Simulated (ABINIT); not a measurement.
ScAs:

```
CELL_PARAMETERS angstrom
0.00000 2.73200 2.73200
2.73200 0.00000 2.73200
2.73200 2.73200 0.00000
ATOMIC_POSITIONS crystal
As 0.50000 0.50000 0.50000
Sc 0.00000 0.00000 0.00000
```

Base run:

| Item | Value |
| --- | --- |
| Program | ABINIT 10.8.3 (patched build) |
| Functional | PBEsol |
| Potentials or basis | JTH PAW PBE v2.0 sp |
| Cutoff | 408 eV |
| k mesh | 8 × 8 × 8 |
| Occupations | fermi-dirac, width 0.05 eV |
| Spin | spin-orbit coupling, no magnetisation |

Its results: band gap on the k mesh none (metal or under the smearing width); pressure -2.4 GPa.

The run is repeated on the same cell with these changes: functional from PBEsol to BLYP; potentials or basis from JTH PAW PBE v2.0 sp to JTH PAW PBE v2.0; valence electrons from 16 to 26. What comes out?

Band gap on the k mesh none (metal or under the smearing width); pressure 4.7 GPa.

Caveats: the PAW data sets were made with another functional, which shifts forces and pressure a little; this set keeps more shells in the core, which shifts pressures and gaps (some runs).

Wall times with 2 atoms in the input: PBEsol band structure with spin-orbit coupling, 2.5 min; BLYP band structure with spin-orbit coupling, 5 min. They ran on one thread of Arm Neoverse V1. Launch command: `abinit run.abi > log 2>&1`. This isn't a like-for-like benchmark. The hosts were shared with other jobs, which can slow a run.
